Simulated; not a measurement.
# Ti2Co (Fd-3m): equation of state, part 2 of 2

How stiff is Ti2Co (Fd-3m)? Energies and pressures are computed at volumes on both sides of the relaxed cell and fitted.

DFT r²SCAN, scalar-relativistic, plane waves, PAW. Earlier steps stand in the parts before.

## Step 5: Volume × 1.040

The input, input.yaml:

```yaml
crystal:
  lattice:
    - [0.0, 3.6217136727, 3.6217136727]
    - [3.6217136727, 0.0, 3.6217136727]
    - [3.6217136727, 3.6217136727, 0.0]
  atoms:
    - { symbol: Ti, position: [0.125, 0.125, 0.125] }
    - { symbol: Ti, position: [0.625, 0.125, 0.125] }
    - { symbol: Ti, position: [0.125, 0.125, 0.625] }
    - { symbol: Ti, position: [0.125, 0.625, 0.125] }
    - { symbol: Co, position: [0.5, 0.5, 0.5], spin: 2.13 }
    - { symbol: Co, position: [0.75, 0.75, 0.75], spin: 2.13 }
basis:
  ecutwfc: 500
  ecutrho_ratio: 4
kpoints:
  mp_grid: { grid: [8, 8, 8] }
hamiltonian:
  xc: r2scan
scf:
  occupations: { method: gaussian, width: 0.05 }
output:
  forces: true
  stress: true
  eigenvalues: true
  populations: true
  write_density: true
  write_potential: true
  elf: true
  volumetric_format: npy
magnetization:
  spin_polarized: true
```

Started as:

```
> dft run input.yaml --threads 4 --pin off --max-ram 7168MiB --backend cpu --events-out ev --progress --plain --runs-dir out
```

The log of the run (excerpt; [...] marks lines left out):

```text
Warning: RAYON_NUM_THREADS=4 ignored (pool sized by the plan → 4); use --threads N
[...]
Pseudopotentials: kind: paw
Pseudopotential: Ti, paw, valence charge 12, recommended cutoff 500 eV (meta_gga), Ti.paw
Pseudopotential: Co, paw, valence charge 17, recommended cutoff 500 eV (meta_gga), Co.paw
Functional definition: r2SCAN
[...]
Crystal: 6 atoms, lattice volume = 95.011 Å³
Basis set: ecut = 500 eV, 2421 PW (Γ), exchange–correlation on 160×160×160 points (64 copies of the dense FFT grid, shifted against one another)
[...]
WARN: the net moment that the starting moments add up to was not kept: the SCF closed with a net magnetisation of 3.5e-1 μB in size, at most 0.1 of the 4.26 μB that the starting moments add up to as vectors. Its absolute magnetisation is 7.6e0 μB, where they sum to 4.26 μB in size (2 [...]
  atom   6  Co     0.00000000    -0.00000000    -0.00000000
[...]
--- Stress (GPa, compression-positive) ---
       -3.441784       0.000000       0.000000
        0.000000      -3.441784      -0.000000
       -0.000000      -0.000000      -3.441784
  P = ⅓ Tr σ = -3.4418 GPa (-34.418 kbar)
--- Band table (eV; the first three rows and the last of 58) ---
[...]
--- Löwdin populations: 6 sites ---
  site symbol       q [e]    m [muB]
     0     Ti     11.9543    -0.8266
     1     Ti     11.9543    -0.8266
     2     Ti     11.9543    -0.8266
     3     Ti     11.9543    -0.8266
     4     Co     16.5658     1.9638
     5     Co     16.5658     1.9638
  spilling = 0.012819 (of n_electrons = 82.000000)
```

Run time: 1.9 min. Hardware: 4 threads of Arm Neoverse V1, shared host; peak memory 2.4 GiB.

Result: volume 15.835 Å³/atom, pressure -3.44 GPa, a metal on this mesh, spin moments in the atoms' spheres Ti -0.59; Co 1.96 μB.

The maps below are laid out on this run's own conventional cell (a, b, c = 7.243, 7.243, 7.243 Å).

Density in a lattice plane of the grid's cell (edges 7.24 and 7.24 Å, at 0.125 of the third edge), which holds Ti.

Values in e/Å³, 12 rows by 12 columns:
```
0.48 0.23 0.20 0.17 0.15 0.19 0.29 0.23 0.20 0.41 6.55 6.58
0.41 0.20 0.23 0.29 0.19 0.15 0.17 0.20 0.23 0.48 6.59 6.55
0.17 0.16 0.29 0.74 0.29 0.17 0.17 0.41 0.48 0.28 0.48 0.41
0.17 0.15 0.19 0.29 0.23 0.20 0.41 6.55 6.59 0.48 0.23 0.20
0.30 0.19 0.15 0.16 0.20 0.23 0.48 6.59 6.55 0.41 0.20 0.23
0.74 0.30 0.17 0.17 0.41 0.48 0.28 0.48 0.41 0.17 0.17 0.29
0.29 0.23 0.20 0.41 6.55 6.58 0.48 0.23 0.20 0.17 0.15 0.19
0.17 0.20 0.23 0.48 6.59 6.55 0.41 0.20 0.23 0.29 0.19 0.15
0.17 0.41 0.48 0.28 0.48 0.41 0.17 0.16 0.29 0.74 0.29 0.17
0.41 6.55 6.59 0.48 0.23 0.20 0.17 0.15 0.19 0.29 0.23 0.20
0.48 6.59 6.55 0.41 0.20 0.23 0.30 0.19 0.15 0.16 0.20 0.23
0.28 0.48 0.41 0.17 0.17 0.29 0.74 0.30 0.17 0.17 0.41 0.48
```
Columns run along the first of these edges and rows up along the second, over one cell in 12 and 12 even steps from the bottom left corner. Atoms in the plane (fractional): Ti at (0.12, 0.12), Ti at (0.62, 0.62), Ti at (0.38, 0.38), Ti at (0.88, 0.88).

ELF in the same plane.

Values, 12 rows by 12 columns:
```
0.21 0.51 0.48 0.43 0.39 0.20 0.17 0.32 0.48 0.17 0.57 0.53
0.17 0.48 0.32 0.17 0.20 0.39 0.43 0.48 0.51 0.22 0.53 0.57
0.15 0.43 0.17 0.24 0.17 0.43 0.15 0.17 0.21 0.19 0.22 0.17
0.43 0.39 0.20 0.17 0.32 0.48 0.17 0.57 0.53 0.21 0.51 0.48
0.18 0.20 0.39 0.43 0.48 0.51 0.22 0.53 0.57 0.17 0.48 0.32
0.24 0.18 0.43 0.15 0.17 0.21 0.19 0.22 0.17 0.15 0.43 0.17
0.17 0.32 0.48 0.17 0.57 0.53 0.21 0.51 0.48 0.43 0.39 0.20
0.43 0.48 0.51 0.22 0.53 0.57 0.17 0.48 0.32 0.17 0.20 0.39
0.15 0.17 0.21 0.19 0.22 0.17 0.15 0.43 0.17 0.24 0.17 0.43
0.17 0.57 0.53 0.21 0.51 0.48 0.43 0.39 0.20 0.17 0.32 0.48
0.22 0.53 0.57 0.17 0.48 0.32 0.18 0.20 0.39 0.43 0.48 0.51
0.19 0.22 0.17 0.15 0.43 0.17 0.24 0.18 0.43 0.15 0.17 0.21
```
Columns run along the first of these edges and rows up along the second, over one cell in 12 and 12 even steps from the bottom left corner. Atoms in the plane (fractional): Ti at (0.12, 0.12), Ti at (0.62, 0.62), Ti at (0.38, 0.38), Ti at (0.88, 0.88).

Both are smooth fields of the valence electrons: close to the nuclei they are not physical.

Spin density (up less down) in a lattice plane of the grid's cell (edges 7.24 and 7.24 Å, at 0.125 of the third edge), which holds Ti.

Values in e/Å³, 12 rows by 12 columns:
```
-0.05 -0.03 -0.02 -0.02 -0.01  0.01  0.02  0.00 -0.02 -0.03 -0.26 -0.30
-0.03 -0.02  0.00  0.02  0.01 -0.01 -0.02 -0.02 -0.03 -0.05 -0.30 -0.26
-0.03 -0.02  0.02  0.01  0.02 -0.02 -0.03 -0.03 -0.05 -0.06 -0.05 -0.03
-0.02 -0.01  0.01  0.02  0.00 -0.02 -0.03 -0.26 -0.30 -0.05 -0.03 -0.02
 0.02  0.01 -0.01 -0.02 -0.02 -0.03 -0.05 -0.30 -0.26 -0.03 -0.02  0.00
 0.01  0.02 -0.02 -0.03 -0.03 -0.05 -0.06 -0.05 -0.03 -0.03 -0.02  0.02
 0.02  0.00 -0.02 -0.03 -0.26 -0.30 -0.05 -0.03 -0.02 -0.02 -0.01  0.01
-0.02 -0.02 -0.03 -0.05 -0.30 -0.26 -0.03 -0.02  0.00  0.02  0.01 -0.01
-0.03 -0.03 -0.05 -0.06 -0.05 -0.03 -0.03 -0.02  0.02  0.01  0.02 -0.02
-0.03 -0.26 -0.30 -0.05 -0.03 -0.02 -0.02 -0.01  0.01  0.02  0.00 -0.02
-0.05 -0.30 -0.26 -0.03 -0.02  0.00  0.02  0.01 -0.01 -0.02 -0.02 -0.03
-0.06 -0.05 -0.03 -0.03 -0.02  0.02  0.01  0.02 -0.02 -0.03 -0.03 -0.05
```
Columns run along the first of these edges and rows up along the second, over one cell in 12 and 12 even steps from the bottom left corner. Atoms in the plane (fractional): Ti at (0.12, 0.12), Ti at (0.62, 0.62), Ti at (0.38, 0.38), Ti at (0.88, 0.88).

The highest ELF values outside the cores: 0.59 between the atoms, 1.7 Å from Ti.

ELF in the plane through atom 1 (Ti) and two of its nearest Co neighbours, 7.2 Å on a side, that atom in the middle and its first bond to the right.

Ten even steps from ' ' (0.04) to '@' (0.98):
```
  ::====--..........::==--..  ........::..      ..
....----....::++==::..::----::....::==--....::----
==  ::--..::**@@@@**::..--========++++--....--==--
--  ::--....++@@%%==....--====--======--..  ..::::
  ..----..  ..::::....::====--------====::......::
..--====--........::--====----------======------==
--::....::----------::........::--====--::::::::==
........  ..--==::    ::--::..  ::==--............
::++##++::..::--..  ==**++**==....--::..::++##++::
==@@@@%%--..::--....**--  --**..  --::..==@@@@@@==
::++##++::..::--....++**++**++  ..--::..::++##++::
............--==::    ::--::    ::==--..    ......
==::::::----====--::....  ..::----------::....::--
==------====----::::----====--::........--====--..
::..  ..--====--------====::....::::..  ::----..  
::::..  ..--++==========--....==%%%%++....--::  --
--==--....--++++========--..::**@@@@**::..--::  ==
----::....--==::....::----::..::==++::....----  ..
..      ..::..  ....  ..--==::..........--====::  
```
Atoms in the plane (Å from the middle): Co (1.4, -2.7), Co (3.0, 0.0), Co (-3.0, 0.0), Co (-1.4, 2.7), Ti (0.0, 0.0).

## Step 6: Scaling the volume by 1.070

The input, input.yaml:

```yaml
crystal:
  lattice:
    - [0.0, 3.65620826, 3.65620826]
    - [3.65620826, 0.0, 3.65620826]
    - [3.65620826, 3.65620826, 0.0]
  atoms:
    - { symbol: Ti, position: [0.125, 0.125, 0.125] }
    - { symbol: Ti, position: [0.625, 0.125, 0.125] }
    - { symbol: Ti, position: [0.125, 0.125, 0.625] }
    - { symbol: Ti, position: [0.125, 0.625, 0.125] }
    - { symbol: Co, position: [0.5, 0.5, 0.5], spin: 2.16 }
    - { symbol: Co, position: [0.75, 0.75, 0.75], spin: 2.16 }
basis:
  ecutwfc: 500
  ecutrho_ratio: 4
kpoints:
  mp_grid: { grid: [8, 8, 8] }
hamiltonian:
  xc: r2scan
scf:
  occupations: { method: gaussian, width: 0.05 }
output:
  forces: true
  stress: true
  eigenvalues: true
  populations: true
magnetization:
  spin_polarized: true
```

Started as:

```
> dft run input.yaml --threads 4 --pin off --max-ram 7168MiB --backend cpu --events-out ev --progress --plain --runs-dir out
```

The log of the run (excerpt; [...] marks lines left out):

```text
Warning: RAYON_NUM_THREADS=4 ignored (pool sized by the plan → 4); use --threads N
[...]
[... 4 set-up lines as earlier in the session ...]
[...]
Crystal: 6 atoms, lattice volume = 97.751 Å³
Basis set: ecut = 500 eV, 2445 PW (Γ), exchange–correlation on 160×160×160 points (64 copies of the dense FFT grid, shifted against one another)
[...]
WARN: the net moment that the starting moments add up to was not kept: the SCF closed with a net magnetisation of 1.7e-1 μB in size, at most 0.1 of the 4.32 μB that the starting moments add up to as vectors. Its absolute magnetisation is 8.0e0 μB, where they sum to 4.32 μB in size (2 [...]
  atom   6  Co    -0.00000000    -0.00000000     0.00000000
[...]
--- Stress (GPa, compression-positive) ---
       -5.563363      -0.000000      -0.000000
       -0.000000      -5.563363       0.000000
       -0.000000       0.000000      -5.563363
  P = ⅓ Tr σ = -5.5634 GPa (-55.634 kbar)
--- Band table (eV; the first three rows and the last of 58) ---
[...]
--- Löwdin populations: 6 sites ---
  site symbol       q [e]    m [muB]
     0     Ti     11.9488    -0.8892
     1     Ti     11.9488    -0.8892
     2     Ti     11.9488    -0.8892
     3     Ti     11.9488    -0.8892
     4     Co     16.5634     2.0023
     5     Co     16.5634     2.0023
  spilling = 0.013147 (of n_electrons = 82.000000)
```

Run time: 2 min. Hardware: 4 threads of Arm Neoverse V1, shared host; peak memory 2.4 GiB.

Read off: volume 16.292 Å³/atom, pressure -5.56 GPa, metallic, spin moments in the atoms' spheres Ti -0.64; Co 2.00 μB.

## Step 7: Energy and pressure against volume

Energies have the smearing extrapolated to zero and count from the lowest point.

| volume (Å³/atom) | energy (meV/atom) | pressure (GPa) | gap (eV) | moment of atom 5 (μB) |
| --- | --- | --- | --- | --- |
| 14.617 | 7.34 | 4.12 | metal | 1.86 |
| 14.922 | 1.81 | 1.91 | metal | 1.89 |
| 15.226 | 0.00 | 0.00 | metal | 1.91 |
| 15.531 | 1.72 | -1.82 | metal | 1.94 |
| 15.835 | 6.67 | -3.44 | metal | 1.96 |
| 16.292 | 19.56 | -5.56 | metal | 2.00 |

volume (Å³/atom), energy (meV/atom) and a bar:
```
    14.62        7.3 ###########
    14.92        1.8 ###
    15.23        0.0 
    15.53        1.7 ###
    15.84        6.7 ##########
    16.29       19.6 ##############################
```

## Step 8: Results

What follows sums up all 2 parts.

| quantity | value |
| --- | --- |
| V0 | 15.225 Å³/atom |
| B0 | 92 GPa |
| scatter of the fit | 0.011 meV/atom |

What this shows: The fitted minimum lies at 15.22 Å³/atom, and the bulk modulus is 92 GPa. One per cent of compression takes about 0.92 GPa. The moment on atom 5 grows from 1.86 to 2.00 μB on expansion. These are values at 0 K without zero-point motion. Another start or magnetic order reached a lower energy, so these numbers don't belong to the lowest state found.
